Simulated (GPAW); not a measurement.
# SnS (F-43m) in GPAW: convergence with bands over plane waves of the response

Aim: find how far bands over plane waves of the response must go before the results for SnS settle, at LDA. This setting moves, with any that are tied to it; all else stays.

Everything below comes from runs of GPAW 26.7.0. Logs are shortened: lines on timing, memory, paths and dates and some standing lists are left out, and cuts for length are marked. The log counts tension as positive stress, the text compression.

### 1 The structure

Symmetry: F-43m, No. 216, cubic system. Conventional cell: a = 6.530 Å, b = 6.530 Å, c = 6.530 Å, α = 90.00°, β = 90.00°, γ = 90.00°. Sn (site symmetry -43m) is surrounded by 4 S at 2.83 Å. Around S (site symmetry -43m) lie 4 Sn at 2.83 Å.

Measurements of this composition are mostly on another form, of space group No. 62.

### 2 With bands over plane waves of the response 0.15

The input, run.py:

```python
import json
import numpy as np
from ase import Atoms
from ase.dft.bandgap import bandgap
from ase.io import write
from gpaw import GPAW, PW
from gpaw.response.g0w0 import G0W0

atoms = Atoms(['Sn', 'S'],
              cell=[[0.0, 3.265142, 3.265142],
                    [3.265142, 0.0, 3.265142],
                    [3.265142, 3.265142, 0.0]],
              scaled_positions=[[0.0, 0.0, 0.0],
                                [0.25, 0.25, 0.25]],
              pbc=True)

calc = GPAW(mode=PW(450),
            xc='LDA',
            kpts={'size': (3, 3, 3), 'gamma': True},
            occupations={'name': 'fermi-dirac', 'width': 0.001},
            nbands=19,
            convergence={'density': 1e-06},
            maxiter=150,
            txt='gpaw.txt')
atoms.calc = calc
energy = atoms.get_potential_energy()
calc.write('gs.gpw')
write('result.traj', atoms)
print(f'Energy: {energy:.6f} eV')
print('Fermi level:', round(calc.get_fermi_level(), 4), 'eV')
print(f'Gap: {bandgap(calc)[0]:.4f} eV, direct: {bandgap(calc, direct=True)[0]:.4f} eV')

calc.diagonalize_full_hamiltonian(nbands=35)
calc.write('full.gpw', mode='all')

ibz = calc.get_ibz_k_points()
gap, vbm, cbm = bandgap(calc, output=None)
gap, direct, _ = bandgap(calc, direct=True, output=None)
gamma = int(np.abs(ibz).sum(1).argmin())
kpts = sorted({gamma, vbm[1], cbm[1], direct[1]})
gw = G0W0(calc='full.gpw',
          filename='gw',
          ecut=120,
          ecut_extrapolation=False,
          relbands=(-1, 1),
          kpts=kpts,
          integrate_gamma='WS',
          nbands=31,
          ppa=True)
gw.calculate()
results = {mode: {key: np.asarray(r[key]).tolist() for key in ['f', 'eps', 'vxc', 'exx', 'sigma', 'Z', 'qp', 'sigma_eskn']}
           for mode, r in gw.all_results.items()}
json.dump({'kpts': ibz[kpts].tolist(), 'results': results}, open('gw.json', 'w'))
for mode, r in results.items():
    f, qp = np.array(r['f']), np.array(r['qp'])
    print(mode, 'quasiparticle energies (eV):')
    print(qp.round(3))
    print(mode, 'gap:', round(qp[f < 0.5].min() - qp[f > 0.5].max(), 4), 'eV')
```

Potentials or basis: the program's PAW data sets (release 1.2.1) made for this functional, pw.

Command:

```bash
$ OMP_NUM_THREADS=1 python run.py
```

gpaw.txt:

```text
__  _  _
 | _ |_)|_||  |
 |__||  | ||/\| - 26.7.0

Input parameters:
  mode=PW(ecut=450.00000000000006),
  convergence={'density': 1e-06},
  kpts=MonkhorstPack(size=(3, 3, 3), gamma=True),
  maxiter=150,
  nbands=19,
  occupations=Occupations(name='fermi-dirac', width=0.001),
  xc=XC(name='LDA')

Diagonalizing LCAO Hamiltonian
Converting LCAO to pw mode

            S

       Sn

Atoms  # Å, Bohr magnetons
|   | symbol |        x |        y |        z |    initial magnetic moments |
|---|--------|----------|----------|----------|-----------------------------|
| 0 |     Sn | 0.000000 | 0.000000 | 0.000000 | ( 0.0000,  0.0000,  0.0000) |
| 1 |      S | 1.632571 | 1.632571 | 1.632571 | ( 0.0000,  0.0000,  0.0000) |

Unit cell  # Å
| periodic |        x |        y |        z |  lengths |    angles |
|----------|----------|----------|----------|----------|-----------|
|      yes | 0.000000 | 3.265142 | 3.265142 | 4.617608 | 60.000000 |
|      yes | 3.265142 | 0.000000 | 3.265142 | 4.617608 | 60.000000 |
|      yes | 3.265142 | 3.265142 | 0.000000 | 4.617608 | 60.000000 |

Number of symmetries: 24
Symmetry operations  # r_c * U_cc + t_c -> r_c
|    | kind |            matrix            |
|----|------|------------------------------|
|  0 |  E   |  1, 0, 0,  0, 1, 0,  0, 0, 1 |
|  1 |  σ   |  1, 0, 0,  0, 0, 1,  0, 1, 0 |
|  2 |  σ   |  1, 0,-1,  0, 1,-1,  0, 0,-1 |
|  3 |  C3  |  1, 0,-1,  0, 0,-1,  0, 1,-1 |
|  4 |  C3  |  1,-1, 0,  0,-1, 1,  0,-1, 0 |
|  5 |  σ   |  1,-1, 0,  0,-1, 0,  0,-1, 1 |
|  6 |  σ   |  0, 1, 0,  1, 0, 0,  0, 0, 1 |
|  7 |  C3  |  0, 1, 0,  0, 0, 1,  1, 0, 0 |
|  8 |  C2  |  0, 1,-1,  1, 0,-1,  0, 0,-1 |
|  9 |  S4  |  0, 1,-1,  0, 0,-1,  1, 0,-1 |
| 10 |  C3  |  0, 0, 1,  1, 0, 0,  0, 1, 0 |
| 11 |  σ   |  0, 0, 1,  0, 1, 0,  1, 0, 0 |
| 12 |  S4  |  0, 0,-1,  1, 0,-1,  0, 1,-1 |
| 13 |  C3  |  0, 0,-1,  0, 1,-1,  1, 0,-1 |
| 14 |  S4  |  0,-1, 1,  1,-1, 0,  0,-1, 0 |
| 15 |  C2  |  0,-1, 1,  0,-1, 0,  1,-1, 0 |
| 16 |  C3  |  0,-1, 0,  1,-1, 0,  0,-1, 1 |
| 17 |  S4  |  0,-1, 0,  0,-1, 1,  1,-1, 0 |
| 18 |  S4  | -1, 1, 0, -1, 0, 1, -1, 0, 0 |
| 19 |  C3  | -1, 1, 0, -1, 0, 0, -1, 0, 1 |
| 20 |  C3  | -1, 0, 1, -1, 1, 0, -1, 0, 0 |
| 21 |  S4  | -1, 0, 1, -1, 0, 0, -1, 1, 0 |
| 22 |  σ   | -1, 0, 0, -1, 1, 0, -1, 0, 1 |
| 23 |  C2  | -1, 0, 0, -1, 0, 1, -1, 1, 0 |

BZ-sampling:
  Number of BZ points: 27
  Number of IBZ points: 4

  Monkhorst-Pack size: [3, 3, 3]
  Monkhorst-Pack shift: [0, 0, 0]

K-points  # in reciprocal-cell coordinates
|   |                                coordinates |     weight |
|---|--------------------------------------------|------------|
| 0 | (  0.00000000,   0.00000000,   0.00000000) | 0.03703704 |
| 1 | (  0.33333333,   0.33333333,  -0.33333333) | 0.44444444 |
| 2 | (  0.33333333,   0.33333333,   0.00000000) | 0.22222222 |
| 3 | (  0.33333333,   0.33333333,   0.33333333) | 0.29629630 |

Plane wave coefficients: 1527
Cutoff: 450.00000000000006 eV

Spin-components: 1 (collinear spins)
Bands:           19
Projectors:      11
Spin-degeneracy: 2
Datatype:        complex128

Parallelization:
  kpt:    1
  domain: 1
  band:   1

Density:
  Valence electrons: 20.0
  Components: 1
  Grid points: [24 24 24]
  Charge: 0.0  # |e|

Potential:
  Grid points: [24 24 24]

species:
  Sn:
    name:    Tin
    Z:       50.0
    valence: 14
    core:    36
    charge:  0.0  # [|e|]
    compensation charges:
      type: gauss
      rc: 0.38  # [Å]
      lmax: 2
    cutoffs:
      filter: 2.23  # [Å]
      core: 2.35  # [Å]
    projectors
    | kind |    occ | energy [eV] | rcut [Å] |
    |------|--------|-------------|----------|
    |   5s |  2.000 |     -10.799 |    1.201 |
    |   5p |  2.000 |      -3.869 |    1.270 |
    |   4d | 10.000 |     -25.910 |    1.185 |
    |    s |        |      16.413 |    1.201 |
    |    p |        |      23.342 |    1.270 |
    |    d |        |       1.302 |    1.185 |

    Using partial waves for Sn as LCAO basis

  S:
    name:    Sulfur
    Z:       16.0
    valence: 6
    core:    10
    charge:  0.0  # [|e|]
    compensation charges:
      type: gauss
      rc: 0.24  # [Å]
      lmax: 2
    cutoffs:
      filter: 1.77  # [Å]
      core: 1.66  # [Å]
    projectors
    | kind |    occ | energy [eV] | rcut [Å] |
    |------|--------|-------------|----------|
    |   3s |  2.000 |     -17.278 |    0.974 |
    |   3p |  4.000 |      -7.106 |    0.979 |
    |    s |        |       9.933 |    0.974 |
    |    p |        |      20.105 |    0.979 |
    |    d |        |       0.000 |    0.900 |

    Using partial waves for S as LCAO basis

Reference energy: -178690.170754  # eV

eigensolver:
  PPCG
  Converge bands: occupied
  niter=2

density mixing:
  MSR1-Mixer
  Pratt-step length: 0.05
  Maximum mixing coefficient: 0.75
  Old densities: 10
  SVD Regularization: 0.005
  Good broyden scale: 1.0
  Trust region scale: 1.0
  Backstep threshold: 4.0
  History deletion threshold: 6.0
  Fourier metric: weight=20.0, sigma=0.015

occupation numbers:
  Fermi-Dirac:
    width: 0.0010  # eV

poisson solver:
  ecut: 3600.0000000000005  # eV

xc functional:
  name: None

convergence criteria:
- Maximum integral of absolute [dens]ity change: 1e-06 electrons / valence electron
- Maximum [total energy] change in last 3 cyles: 0.0005 eV / valence electron
- Maximum integral of absolute [eigenst]ate change: 4e-08 eV^2 / valence electron
maximum number of iterations: 150

SCF iterations
|iter     | |      energy | eigst |  dens |
|---------|-|-------------|-------|-------|
|iter:   1| |   -9.970228 | -0.25 |       |
|iter:   2| |   -9.852522 | -2.08 | -1.16 |
|iter:   3| |   -9.524879 | -1.97 | -1.21 |
|iter:   4| |   -9.519704 | -3.83 | -1.81 |
|iter:   5| |   -9.518193c| -4.31 | -2.13 |
|iter:   6| |   -9.518194c| -5.90 | -3.20 |
|iter:   7| |   -9.518196c| -6.95 | -3.58 |
|iter:   8| |   -9.518196c| -8.12c| -4.58 |
|iter:   9| |   -9.518196c| -8.04c| -5.36 |
|iter:  10| |   -9.518196c| -9.19c| -6.05c|

Converged in 10 steps
Energy contributions relative to reference atoms: (reference = -178690.170754)

Energy contributions:
  Kinetic:           5.628412
  Coulomb:          -7.699537
  Zero:              0.077678
  External:          0.000000
  Xc:               -7.524748
  Entropy:          -0.000000
  Spinorbit:         0.000000
  ----------------------------
  Free energy:      -9.518196
  Extrapolated:     -9.518196

dipole moment: (-24.426160, -24.426160, -24.426160)  # |e|*Ang

Fermi level: 2.840
Eigenvalues  # (at kpt = [0.000, 0.000, 0.000])
| band index |      eig [eV] | occ [0-2] |
|------------|---------------|-----------|
|          0 |       -18.624 |     2.000 |
|        ... |               |           |
|          2 |       -18.624 |     2.000 |
|          3 |       -18.607 |     2.000 |
|          4 |       -18.607 |     2.000 |
|          5 |       -10.081 |     2.000 |
|          6 |        -2.225 |     2.000 |
|          7 |         0.505 |     2.000 |
[... 9 lines left out ...]
|         17 |        11.857 |     0.000 |
|         18 |        11.857 |     0.000 |

Gap: 0.862 eV
Transition (v -> c):
  (s=0, k=1, n=9, [0.33, 0.33, -0.33]) -> (s=0, k=2, n=10, [0.33, 0.33, 0.00])
Direct/indirect transitions are different
Direct gap: 1.047 eV
Transition at: (s=0, k=2, n=9, [0.33, 0.33, 0.00])
# Writing to gs.gpw (mode='')

Matrix size: 1527x1527
# Writing to full.gpw (mode='all')
```

It took 23 s on 1 thread of INTEL XEON PLATINUM 8581C at 2.10GHz (Emerald Rapids), shared host; peak memory 0.35 GiB.

Results:

* Free energy: -9.5182 eV
* Band gap on the k mesh, mean-field level: 0.86 eV, indirect (least direct gap 1.05 eV)
* Quasiparticle gap: 1.12 eV
* Least direct quasiparticle gap: 1.35 eV

### 3 With bands over plane waves of the response 0.25

run.py, as its differences from that of step 2:

```diff
@@ -32,3 +32,3 @@
 
-calc.diagonalize_full_hamiltonian(nbands=35)
+calc.diagonalize_full_hamiltonian(nbands=55)
 calc.write('full.gpw', mode='all')
@@ -47,3 +47,3 @@
           integrate_gamma='WS',
-          nbands=31,
+          nbands=51,
           ppa=True)
```

Potentials or basis: the program's PAW data sets (release 1.2.1) made for this functional, pw.

Command:

```bash
$ OMP_NUM_THREADS=1 python run.py
```

Wall time 29 s (1 thread of INTEL XEON PLATINUM 8581C at 2.10GHz (Emerald Rapids), shared host); peak memory 0.35 GiB.

It converged, with:

```yaml
Free_energy: -9.5182 eV
Band_gap_on_the_k_mesh_mean-field_level: 0.86 eV, indirect (least direct gap 1.05 eV)
Quasiparticle_gap: 1.15 eV
Least_direct_quasiparticle_gap: 1.37 eV
```

### 4 With bands over plane waves of the response 0.4

run.py, as its differences from that of step 3:

```diff
@@ -32,3 +32,3 @@
 
-calc.diagonalize_full_hamiltonian(nbands=55)
+calc.diagonalize_full_hamiltonian(nbands=86)
 calc.write('full.gpw', mode='all')
@@ -47,3 +47,3 @@
           integrate_gamma='WS',
-          nbands=51,
+          nbands=82,
           ppa=True)
```

Command:

```bash
$ OMP_NUM_THREADS=1 python run.py
```

Run time: 38 s. Hardware: 1 thread of INTEL XEON PLATINUM 8581C at 2.10GHz (Emerald Rapids), shared host; peak memory 0.35 GiB.

It converged, with:

```
Free energy                              : -9.5182 eV
Band gap on the k mesh, mean-field level : 0.86 eV, indirect (least direct gap 1.05 eV)
Quasiparticle gap                        : 1.19 eV
Least direct quasiparticle gap           : 1.42 eV
```

### 5 With bands over plane waves of the response 0.6

run.py, as its differences from that of step 4:

```diff
@@ -32,3 +32,3 @@
 
-calc.diagonalize_full_hamiltonian(nbands=86)
+calc.diagonalize_full_hamiltonian(nbands=128)
 calc.write('full.gpw', mode='all')
@@ -47,3 +47,3 @@
           integrate_gamma='WS',
-          nbands=82,
+          nbands=124,
           ppa=True)
```

Command:

```bash
$ OMP_NUM_THREADS=1 python run.py
```

Wall time 51 s (1 thread of INTEL XEON PLATINUM 8581C at 2.10GHz (Emerald Rapids), shared host); peak memory 0.36 GiB.

Results (log left out):

```yaml
Free_energy: -9.5182 eV
Band_gap_on_the_k_mesh_mean-field_level: 0.86 eV, indirect (least direct gap 1.05 eV)
Quasiparticle_gap: 1.24 eV
Least_direct_quasiparticle_gap: 1.47 eV
```

### 6 With bands over plane waves of the response 0.8

run.py, as its differences from that of step 5:

```diff
@@ -32,3 +32,3 @@
 
-calc.diagonalize_full_hamiltonian(nbands=128)
+calc.diagonalize_full_hamiltonian(nbands=169)
 calc.write('full.gpw', mode='all')
@@ -47,3 +47,3 @@
           integrate_gamma='WS',
-          nbands=124,
+          nbands=165,
           ppa=True)
```

Potentials or basis: the program's PAW data sets (release 1.2.1) made for this functional, pw.

Command:

```bash
$ OMP_NUM_THREADS=1 python run.py
```

Run time: 65 s. Hardware: 1 thread of INTEL XEON PLATINUM 8581C at 2.10GHz (Emerald Rapids), shared host; peak memory 0.36 GiB.

Results (log left out):

```yaml
Free_energy: -9.5182 eV
Band_gap_on_the_k_mesh_mean-field_level: 0.86 eV, indirect (least direct gap 1.05 eV)
Quasiparticle_gap: 1.26 eV
Least_direct_quasiparticle_gap: 1.49 eV
```

### 7 With bands over plane waves of the response 1

run.py, as its differences from that of step 6:

```diff
@@ -32,3 +32,3 @@
 
-calc.diagonalize_full_hamiltonian(nbands=169)
+calc.diagonalize_full_hamiltonian(nbands=211)
 calc.write('full.gpw', mode='all')
@@ -47,3 +47,3 @@
           integrate_gamma='WS',
-          nbands=165,
+          nbands=207,
           ppa=True)
```

Command:

```bash
$ OMP_NUM_THREADS=1 python run.py
```

It took 75 s on 1 thread of INTEL XEON PLATINUM 8581C at 2.10GHz (Emerald Rapids), shared host; peak memory 0.37 GiB.

It converged, with:

| Property | Result |
| --- | --- |
| Free energy | -9.5182 eV |
| Band gap on the k mesh, mean-field level | 0.86 eV, indirect (least direct gap 1.05 eV) |
| Quasiparticle gap | 1.27 eV |
| Least direct quasiparticle gap | 1.51 eV |

### 8 With bands over plane waves of the response 1.4

run.py, as its differences from that of step 7:

```diff
@@ -32,3 +32,3 @@
 
-calc.diagonalize_full_hamiltonian(nbands=211)
+calc.diagonalize_full_hamiltonian(nbands=293)
 calc.write('full.gpw', mode='all')
@@ -47,3 +47,3 @@
           integrate_gamma='WS',
-          nbands=207,
+          nbands=289,
           ppa=True)
```

Command:

```bash
$ OMP_NUM_THREADS=1 python run.py
```

Run time: 98 s. Hardware: 1 thread of INTEL XEON PLATINUM 8581C at 2.10GHz (Emerald Rapids), shared host; peak memory 0.42 GiB.

Results (log left out):

```yaml
Free_energy: -9.5182 eV
Band_gap_on_the_k_mesh_mean-field_level: 0.86 eV, indirect (least direct gap 1.05 eV)
Quasiparticle_gap: 1.28 eV
Least_direct_quasiparticle_gap: 1.52 eV
```

### 9 Result

```tsv
bands over plane waves of the response	quasiparticle gap at the points computed (eV)	SCF cycles	CPU time (s)	peak memory (GiB)
0.15	1.124	10	23	0.35
0.25	1.146	10	29	0.35
0.4	1.191	10	38	0.35
0.6	1.237	10	51	0.36
0.8	1.259	10	65	0.36
1	1.273	10	75	0.37
1.4	1.284	10	98	0.42
```

Against the tightest run, the quasiparticle gap at the points computed stays within 0.05 eV from 0.6 on. The tightest run that finished is the yardstick and may itself not be fully converged.

Caveats: all runs use coarse meshes; the quasiparticle gap is taken among the few k points that were corrected; the long-wavelength limit can be off by a per cent or two; spin-orbit coupling is left out, which moves the levels of the heavy elements; an odd mesh through Γ misses points on the zone boundary, where band edges often lie.
